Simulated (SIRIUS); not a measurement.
# CSO (R3m) in SIRIUS: equation of state

How stiff is CSO in PBEsol, and what volume does it want? The cell is scaled to several volumes.

All numbers are computed with SIRIUS 7.12.0; they aren't measurements. Logs are shortened: lines on timing, memory, paths and dates and some standing lists are left out, and cuts for length are marked. The log counts tension as positive stress, the text compression.

## Step 1: Starting point

The structure is trigonal, space group R3m (No. 160). Conventional cell: a = 6.588 Å, b = 6.588 Å, c = 6.071 Å, α = 90.00°, β = 90.00°, γ = 120.00°. S (site symmetry 3m) is surrounded by 1 C at 1.56 Å. O (site symmetry 3m) has 1 C at 1.18 Å as nearest neighbours. C (site symmetry 3m) is surrounded by 1 O at 1.18 Å.

The cell comes from a database or a generator and needn't be the stable form of this composition.

## Step 2: Single point, PBEsol, 23.83 Å³/atom (volume scaled by 0.94)

The input, sirius.json:

```json
{
  "control": {
    "processing_unit": "cpu",
    "verbosity": 2,
    "num_bands_to_print": 15,
    "print_forces": true,
    "print_stress": true
  },
  "parameters": {
    "electronic_structure_method": "pseudopotential",
    "xc_functionals": ["XC_GGA_X_PBE_SOL", "XC_GGA_C_PBE_SOL"],
    "gk_cutoff": 9.2,
    "pw_cutoff": 18.4,
    "ngridk": [7, 7, 7],
    "shiftk": [0, 0, 0],
    "smearing": "fermi_dirac",
    "smearing_width": 0.0018374661,
    "num_bands": 15,
    "num_mag_dims": 0,
    "num_dft_iter": 100,
    "energy_tol": 1e-08,
    "density_tol": 1e-06
  },
  "iterative_solver": {
    "type": "davidson",
    "min_tolerance": 1e-10
  },
  "mixer": {
    "type": "anderson",
    "beta": 0.7,
    "max_history": 8
  },
  "settings": {
    "tol_ne": 1e-10,
    "pseudo_grid_cutoff": 6.5
  },
  "unit_cell": {
    "lattice_vectors": [
      [6.097666009074, 3.520489111806, 3.745837176392],
      [-6.097666009074, 3.520489111806, 3.745837176392],
      [0.0, -7.040978223612, 3.745837176392]
    ],
    "atom_coordinate_units": "lattice",
    "atom_types": ["S", "O", "C"],
    "atom_files": {
      "O": "O.json",
      "S": "S.json",
      "C": "C.json"
    },
    "atoms": {
      "S": [
        [0.541004, 0.541004, 0.541004]
      ],
      "O": [
        [0.991493, 0.991493, 0.991493]
      ],
      "C": [
        [0.797703, 0.797703, 0.797703]
      ]
    }
  }
}
```

Potentials or basis: PseudoDojo 0.4.1 PBEsol standard (scalar relativistic).

Launch:

```sh
upf_to_json O.upf
upf_to_json S.upf
upf_to_json C.upf
OMP_NUM_THREADS=4 sirius.scf --input=sirius.json --output=out.json --task=0
```

The program printed:

```text
[info] SIRIUS version : 7.12.0
[info] number of MPI ranks           : 1
[info] MPI grid                      : 1 1
[info] maximum number of OMP threads : 4
[fft] FFT context for density and potential
[fft] =====================================
[fft]   comm size                             : 1
[fft]   plane wave cutoff                     : 18.4
[fft]   grid size                             : 50 50 50   total : 125000
[fft]   grid limits                           : -24 25   -24 25   -24 25
[fft]   number of G-vectors within the cutoff : 25418
[fft]   local number of G-vectors             : 25418
[fft]   number of G-shells                    : 4515
[fft] FFT context for coarse grid
[fft] =====================================
[fft]   comm size                             : 1
[fft]   plane wave cutoff                     : 18.4
[fft]   grid size                             : 50 50 50   total : 125000
[fft]   grid limits                           : -24 25   -24 25   -24 25
[fft]   number of G-vectors within the cutoff : 25418
[fft]   local number of G-vectors             : 25418
[fft]   number of G-shells                    : 4515
[unit cell] lattice vectors
[unit cell]   a1 :       6.0976660091      3.5204891118      3.7458371764
[unit cell]   a2 :      -6.0976660091      3.5204891118      3.7458371764
[unit cell]   a3 :       0.0000000000     -7.0409782236      3.7458371764
[unit cell] reciprocal lattice vectors
[unit cell]   b1 :       0.5152123204      0.2974579719      0.5591260388
[unit cell]   b2 :      -0.5152123204      0.2974579719      0.5591260388
[unit cell]   b3 :       0.0000000000     -0.5949159437      0.5591260388
[unit cell] unit cell volume :       482.46607865 [a.u.^3]
[unit cell] 1/sqrt(omega)    :         0.04552675
[unit cell] MT volume        :         0.00000000 ( 0.00%)
[unit cell] IT volume        :       482.46607865 (100.00%)
[unit cell] number of atom types : 3
[unit cell] type id : 0 symbol :  S mt_radius :  11.450000 num_atoms : 1
[unit cell] type id : 1 symbol :  O mt_radius :   9.350000 num_atoms : 1
[unit cell] type id : 2 symbol :  C mt_radius :  12.470000 num_atoms : 1
[unit cell] total number of atoms : 3
[unit cell] number of symmetry classes : 3
[unit cell] number of PAW atoms : 0
[unit cell] atom id  type id  class id             position                      vector_field
[unit cell] ------------------------------------------------------------------------------------------
[unit cell]      0        0        0      0.54100   0.54100   0.54100      0.00000   0.00000   0.00000
[unit cell]      1        1        1      0.99149   0.99149   0.99149      0.00000   0.00000   0.00000
[unit cell]      2        2        2      0.79770   0.79770   0.79770      0.00000   0.00000   0.00000
[unit cell] atom id         position (Cartesian, a.u.)
[unit cell] ---------------------------------------------
[unit cell]      0       0.000000    0.000000    6.079539
[unit cell]      1       0.000000    0.000000   11.141914
[unit cell]      2       0.000000    0.000000    8.964197
[unit cell] class id : 0 atom id : 0
[unit cell] class id : 1 atom id : 1
[unit cell] class id : 2 atom id : 2
[unit cell] minimum bond length:     2.177717
[unit cell] total number of pseudo wave-functions: 12
[sym] space group number   : 160
[sym] international symbol : R3m
[sym] Hall symbol          : R 3 -2"
[sym] space group transformation matrix :
[sym]   0.6667 -0.3333 -0.3333
[sym]   0.3333  0.3333 -0.6667
[sym]   0.3333  0.3333  0.3333
[sym] space group origin shift :
[sym]   0.0000  0.0000  0.0000
[... 340 lines left out ...]
[find] bands are converged : true
[find] iterative solver converged : false
[find] +------------------------------+
[find] | SCF iteration  16 out of 100|
[find] +------------------------------+
[diagonalize] iterative solver tolerance (occupied, empty): 3.63236e-08 3.63236e-08
[diagonalize] average number of iterations: 1.70455
[diagonalize] Lowest band energies
[diagonalize] ik:    0   -0.836685   -0.549959   -0.286227   -0.211387   -0.211387   -0.199722   -0.057453   -0.057453    0.135992    0.135992    0.160410    0.275392    0.380683    0.380683    0.441132
[diagonalize] ik:    1   -0.836614   -0.549870   -0.283935   -0.214037   -0.211490   -0.202582   -0.059891   -0.056417    0.136980    0.138234    0.174471    0.274558    0.364829    0.379703    0.427993
[diagonalize] ik:    2   -0.836455   -0.549671   -0.277859   -0.221543   -0.211717   -0.208142   -0.065073   -0.054052    0.139197    0.147517    0.205887    0.273021    0.340336    0.354902    0.426822
[diagonalize] ik:    3   -0.836328   -0.549510   -0.271331   -0.229791   -0.211896   -0.211808   -0.068964   -0.052115    0.140964    0.156722    0.241444    0.271869    0.314240    0.325586    0.428930
[... 15 lines left out ...]
[find] <mag|B^{XC}>                   :       0.00000000
[find] <rho|V^{H}>                    :      25.69656150
[find] one-electron contribution      :     -20.73385703 (Ha),     -41.46771406 (Ry)
[find] hartree contribution           :      12.84828075
[find] xc contribution                :      -9.26978359
[find] ewald contribution             :     -16.31935894
[find] PAW contribution               :       0.00000000
[find] smearing (-TS)                 :      -0.00000000
[find] SCF correction                 :      -0.00000007
[find] Total energy                   :     -33.47471887 (Ha),     -66.94943774 (Ry)
[find] Free energy (E-TS)             :     -33.47471887 (Ha),     -66.94943774 (Ry)
[find] band gap (eV)                  :       5.04375220
[find] Efermi                         :       0.06834176
[find] iteration : 16, RMS (target) : 3.1876e-07 (1.0000e-06) , energy difference (target) : -1.1696e-11 (1.0000e-08)
[find] bands are converged : true
[find] iterative solver converged : false
[find] converged after 17 SCF iterations!
[find] Charges and magnetic moments
[find] --------------------------------------------------------------------------------
[find] total charge          : 16.000000
[find] Energy
[find] --------------------------------------------------------------------------------
[find] valence_eval_sum               :      -4.87072546
[find] <rho|V^{XC}>                   :      -9.83342993
[find] <rho|E^{XC}>                   :      -9.26978359
[find] <mag|B^{XC}>                   :       0.00000000
[find] <rho|V^{H}>                    :      25.69656150
[find] one-electron contribution      :     -20.73385703 (Ha),     -41.46771406 (Ry)
[find] hartree contribution           :      12.84828075
[find] xc contribution                :      -9.26978359
[find] ewald contribution             :     -16.31935894
[find] PAW contribution               :       0.00000000
[find] smearing (-TS)                 :      -0.00000000
[find] SCF correction                 :      -0.00000007
[find] Total energy                   :     -33.47471887 (Ha),     -66.94943774 (Ry)
[find] Free energy (E-TS)             :     -33.47471887 (Ha),     -66.94943774 (Ry)
[find] band gap (eV)                  :       5.04375220
[find] Efermi                         :       0.06834176
[ground_state] === stress tensor components [kbar] ===
[ground_state] === stress_kin ===
[ground_state] -8112.982284    0.000000    0.000000
[ground_state]     0.000000-8112.982284    0.000000
[ground_state]     0.000000    0.000000-6791.967099
[ground_state] === stress_har ===
[ground_state] -1415.322502    0.000000    0.000000
[ground_state]     0.000000-1415.322502    0.000000
[ground_state]     0.000000    0.000000-5004.297959
[ground_state] === stress_ewald ===
[ground_state]  7219.709014    0.000000    0.000000
[ground_state]     0.000000 7219.709013    0.000000
[ground_state]     0.000000    0.000000-4487.795007
[ground_state] === stress_vloc ===
[ground_state]   441.948846    0.000000    0.000000
[ground_state]     0.000000  441.948846    0.000000
[ground_state]     0.000000    0.00000014245.953396
[ground_state] === stress_xc ===
[ground_state]   383.084116    0.000000    0.000000
[ground_state]     0.000000  383.084116    0.000000
[ground_state]     0.000000    0.000000  364.014511
[ground_state] === stress_core ===
[ground_state]  1241.707521    0.000000    0.000000
[ground_state]     0.000000 1241.707521    0.000000
[ground_state]     0.000000    0.000000 1256.732307
[ground_state] === stress_nonloc ===
[ground_state]   241.850935    0.000000   -0.000000
[ground_state]     0.000000  241.850935    0.000000
[ground_state]    -0.000000    0.000000  309.956128
[ground_state] === stress_us_nl ===
[ground_state]   241.850935    0.000000   -0.000000
[ground_state]     0.000000  241.850935    0.000000
[ground_state]    -0.000000    0.000000  309.956128
[ground_state] === stress_total ===
[ground_state]    -0.004355    0.000000   -0.000000
[ground_state]     0.000000   -0.004355    0.000000
[ground_state]    -0.000000    0.000000 -107.403723
[ground_state] ==== total Forces in Ha/bohr =====
[ground_state] atom:    0, force:       0.0000000     -0.0000000     -0.0377420
[ground_state] atom:    1, force:       0.0000000     -0.0000000      0.0310574
[ground_state] atom:    2, force:       0.0000000     -0.0000000      0.0066822
[ground_state] ==== ultrasoft contribution from Qij =====
[ground_state] atom:    0, force:       0.0000000      0.0000000      0.0000000
[ground_state] atom:    1, force:       0.0000000      0.0000000      0.0000000
[ground_state] atom:    2, force:       0.0000000      0.0000000      0.0000000
[ground_state] ==== non-local contribution from Beta-projector =====
[ground_state] atom:    0, force:       0.0000000      0.0000000      0.0609091
[ground_state] atom:    1, force:       0.0000000      0.0000000     -1.3307813
[ground_state] atom:    2, force:       0.0000000      0.0000000      0.1582707
[ground_state] ==== contribution from local potential =====
[ground_state] atom:    0, force:       0.0000000      0.0000000      2.7697395
[ground_state] atom:    1, force:       0.0000000      0.0000000     -3.7952163
[ground_state] atom:    2, force:       0.0000000     -0.0000000      2.0991287
[ground_state] ==== contribution from core density =====
[ground_state] atom:    0, force:       0.0000000      0.0000000      0.0078602
[ground_state] atom:    1, force:       0.0000000     -0.0000000      0.0231679
[ground_state] atom:    2, force:       0.0000000     -0.0000000      0.0069195
[ground_state] ==== Ewald forces from ions =====
[ground_state] atom:    0, force:       0.0000000      0.0000000     -2.8762510
[ground_state] atom:    1, force:       0.0000000      0.0000000      5.1338873
[ground_state] atom:    2, force:       0.0000000      0.0000000     -2.2576364
[~DFT_ground_state] local op. applied: 25273
[~DFT_ground_state] evp. work count: 7122.45
[~DFT_ground_state] number of iterative solver steps: 1862
```

Run time: 84 s. Hardware: 4 threads of Intel Xeon at 2.50GHz (Skylake/Cascade Lake), shared host; peak memory 0.73 GiB.

What came out:

```
Free energy            : -910.8935 eV
Pressure               : 3.6 GPa
Largest force          : 1.941 eV/Å
Band gap on the k mesh : 5.04 eV
```

Caveat: an odd mesh through Γ misses points on the zone boundary, where band edges often lie; forces of over 1 eV/Å show positions far from the minimum, so gaps and moduli don't describe the material at rest.

## Step 3: Single point, PBEsol, 24.34 Å³/atom (volume scaled by 0.96)

Edit sirius.json of step 2 so:

```diff
@@ -38,5 +38,5 @@
     "lattice_vectors": [
-      [6.097666009074, 3.520489111806, 3.745837176392],
-      [-6.097666009074, 3.520489111806, 3.745837176392],
-      [0.0, -7.040978223612, 3.745837176392]
+      [6.140608733991, 3.5452821054, 3.772217180694],
+      [-6.140608733991, 3.5452821054, 3.772217180694],
+      [0.0, -7.090564210989, 3.772217180694]
     ],
```

Potentials or basis: PseudoDojo 0.4.1 PBEsol standard (scalar relativistic).

Launch:

```sh
upf_to_json O.upf
upf_to_json S.upf
upf_to_json C.upf
OMP_NUM_THREADS=4 sirius.scf --input=sirius.json --output=out.json --task=0
```

Run time: 89 s. Hardware: 4 threads of Intel Xeon at 2.50GHz (Skylake/Cascade Lake), shared host; peak memory 0.74 GiB.

It converged, with:

| Item | Value |
| --- | --- |
| Free energy | -910.9201 eV |
| Pressure | 2.0 GPa |
| Largest force | 1.292 eV/Å |
| Band gap on the k mesh | 5.00 eV |

Caveat: an odd mesh through Γ misses points on the zone boundary, where band edges often lie; forces of over 1 eV/Å show positions far from the minimum, so gaps and moduli don't describe the material at rest.

## Step 4: Single point, PBEsol, 24.85 Å³/atom (volume scaled by 0.98)

Edit sirius.json of step 3 so:

```diff
@@ -38,5 +38,5 @@
     "lattice_vectors": [
-      [6.140608733991, 3.5452821054, 3.772217180694],
-      [-6.140608733991, 3.5452821054, 3.772217180694],
-      [0.0, -7.090564210989, 3.772217180694]
+      [6.182959097987, 3.569733099573, 3.798233293664],
+      [-6.182959097987, 3.569733099573, 3.798233293664],
+      [0.0, -7.139466199145, 3.798233293664]
     ],
```

Launch:

```sh
upf_to_json O.upf
upf_to_json S.upf
upf_to_json C.upf
OMP_NUM_THREADS=4 sirius.scf --input=sirius.json --output=out.json --task=0
```

Wall time 94 s (4 threads of Intel Xeon at 2.50GHz (Skylake/Cascade Lake), shared host); peak memory 0.75 GiB.

It converged, with:

| Quantity | Value |
| --- | --- |
| Free energy | -910.9323 eV |
| Pressure | 0.6 GPa |
| Largest force | 0.830 eV/Å |
| Band gap on the k mesh | 4.95 eV |

Caveat: an odd mesh through Γ misses points on the zone boundary, where band edges often lie.

## Step 5: Single point, PBEsol, 25.35 Å³/atom

Edit sirius.json of step 4 so:

```diff
@@ -38,5 +38,5 @@
     "lattice_vectors": [
-      [6.182959097987, 3.569733099573, 3.798233293664],
-      [-6.182959097987, 3.569733099573, 3.798233293664],
-      [0.0, -7.139466199145, 3.798233293664]
+      [6.224737115907, 3.593853649432, 3.823897810616],
+      [-6.224737115907, 3.593853649432, 3.823897810616],
+      [0.0, -7.187707299053, 3.823897810616]
     ],
```

Launch:

```sh
upf_to_json O.upf
upf_to_json S.upf
upf_to_json C.upf
OMP_NUM_THREADS=4 sirius.scf --input=sirius.json --output=out.json --task=0
```

Wall time 91 s (4 threads of Intel Xeon at 2.50GHz (Skylake/Cascade Lake), shared host); peak memory 0.77 GiB.

The run converged. Its results:

```
Free energy            : -910.9317 eV
Pressure               : -0.7 GPa
Largest force          : 1.052 eV/Å
Band gap on the k mesh : 4.90 eV
```

Caveat: an odd mesh through Γ misses points on the zone boundary, where band edges often lie; forces of over 1 eV/Å show positions far from the minimum, so gaps and moduli don't describe the material at rest.

## Step 6: Single point, PBEsol, 25.86 Å³/atom (volume scaled by 1.02)

Edit sirius.json of step 5 so:

```diff
@@ -38,5 +38,5 @@
     "lattice_vectors": [
-      [6.224737115907, 3.593853649432, 3.823897810616],
-      [-6.224737115907, 3.593853649432, 3.823897810616],
-      [0.0, -7.187707299053, 3.823897810616]
+      [6.265961741893, 3.617654698382, 3.849222375287],
+      [-6.265961741893, 3.617654698382, 3.849222375287],
+      [0.0, -7.235309396953, 3.849222375287]
     ],
```

Potentials or basis: PseudoDojo 0.4.1 PBEsol standard (scalar relativistic).

Launch:

```sh
upf_to_json O.upf
upf_to_json S.upf
upf_to_json C.upf
OMP_NUM_THREADS=4 sirius.scf --input=sirius.json --output=out.json --task=0
```

It took 2.1 min on 4 threads of Intel Xeon at 2.50GHz (Skylake/Cascade Lake), shared host; peak memory 0.79 GiB.

It converged, with:

* Free energy: -910.9193 eV
* Pressure: -1.9 GPa
* Largest force: 1.659 eV/Å
* Band gap on the k mesh: 4.85 eV

Caveat: an odd mesh through Γ misses points on the zone boundary, where band edges often lie; forces of over 1 eV/Å show positions far from the minimum, so gaps and moduli don't describe the material at rest.

## Step 7: Single point, PBEsol, 26.37 Å³/atom (volume scaled by 1.04)

Edit sirius.json of step 6 so:

```diff
@@ -38,5 +38,5 @@
     "lattice_vectors": [
-      [6.265961741893, 3.617654698382, 3.849222375287],
-      [-6.265961741893, 3.617654698382, 3.849222375287],
-      [0.0, -7.235309396953, 3.849222375287]
+      [6.306650945352, 3.641146620831, 3.874218026135],
+      [-6.306650945352, 3.641146620831, 3.874218026135],
+      [0.0, -7.28229324185, 3.874218026135]
     ],
```

Launch:

```sh
upf_to_json O.upf
upf_to_json S.upf
upf_to_json C.upf
OMP_NUM_THREADS=4 sirius.scf --input=sirius.json --output=out.json --task=0
```

Wall time 2.2 min (4 threads of Intel Xeon at 2.50GHz (Skylake/Cascade Lake), shared host); peak memory 0.8 GiB.

It converged, with:

| Item | Value |
| --- | --- |
| Free energy | -910.8963 eV |
| Pressure | -3.0 GPa |
| Largest force | 2.344 eV/Å |
| Band gap on the k mesh | 4.81 eV |

Caveat: an odd mesh through Γ misses points on the zone boundary, where band edges often lie; forces of over 1 eV/Å show positions far from the minimum, so gaps and moduli don't describe the material at rest.

## Step 8: Single point, PBEsol, 26.87 Å³/atom (volume scaled by 1.06)

Edit sirius.json of step 7 so:

```diff
@@ -38,5 +38,5 @@
     "lattice_vectors": [
-      [6.306650945352, 3.641146620831, 3.874218026135],
-      [-6.306650945352, 3.641146620831, 3.874218026135],
-      [0.0, -7.28229324185, 3.874218026135]
+      [6.346821779549, 3.664339262817, 3.898895239421],
+      [-6.346821779549, 3.664339262817, 3.898895239421],
+      [0.0, -7.328678526012, 3.898895239421]
     ],
```

Launch:

```sh
upf_to_json O.upf
upf_to_json S.upf
upf_to_json C.upf
OMP_NUM_THREADS=4 sirius.scf --input=sirius.json --output=out.json --task=0
```

Wall time 2.3 min (4 threads of Intel Xeon at 2.50GHz (Skylake/Cascade Lake), shared host); peak memory 0.81 GiB.

The run converged. Its results:

| Property | Result |
| --- | --- |
| Free energy | -910.8636 eV |
| Pressure | -3.9 GPa |
| Largest force | 2.985 eV/Å |
| Band gap on the k mesh | 4.76 eV |

Caveat: an odd mesh through Γ misses points on the zone boundary, where band edges often lie; forces of over 1 eV/Å show positions far from the minimum, so gaps and moduli don't describe the material at rest.

## Step 9: Equation of state, PBEsol

Potentials or basis: PseudoDojo 0.4.1 PBEsol standard (scalar relativistic).

No new run: the results of the series are fitted here.

What came out:

- Equilibrium volume: 25.07 Å³/atom
- Bulk modulus at fixed shape and positions: 64 GPa
- Pressure derivative of the bulk modulus: 3.8

Energy against volume, from the lowest point:
```tsv
volume (Å³/atom)	energy (meV/atom)
23.831	12.94
24.338	4.09
24.845	0.00
25.353	0.22
25.860	4.35
26.367	12.03
26.874	22.92
```

Caveat: the cell was scaled at fixed shape and fractional positions, which overstates the stiffness of a crystal with free parameters, most of all of layers and chains.
